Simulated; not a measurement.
# In: equation of state with PBEsol+D3(BJ)+ATM

Crystal: In.

```
In
1.0
    -1.62547    1.62547    2.47370
     1.62547   -1.62547    2.47370
     1.62547    1.62547   -2.47370
In
1
Direct
  0.00000 0.00000 0.00000
```

* Program: an electronic-structure code
* Task: equation of state
* Functional: PBEsol
* Dispersion: D3(BJ)+ATM
* Potentials or basis: built-in PAW
* Cutoff: 400 eV
* Density cutoff: 1600 eV
* k mesh: 11 × 11 × 11
* Occupations: cold, width 0.15 eV
* Spin: spin-orbit coupling, no magnetisation

```yaml
Equilibrium_volume: "24.36 Å³/atom (rough: see the caveat)"
Bulk_modulus_at_fixed_shape_and_positions: 52 GPa (rough)
```

Energy against volume, from the lowest point:
```
volume (Å³/atom)  energy (meV/atom)
          24.575               0.00
          25.098               3.09
          25.621               9.21
          26.144              18.00
          26.666              29.11
          27.189              42.27
          27.712              57.20
```

Wall time 54 s on 2 threads of Arm Neoverse N1 (shared host), peak memory 0.57 GiB.

Caveat: the minimum lies near or beyond the end of the volumes run; the cell was scaled at fixed shape and fractional positions, which overstates the stiffness of a crystal with free parameters, most of all of layers and chains; the cutoff lies under the one recommended for these potentials; the thresholds are loose for stress.
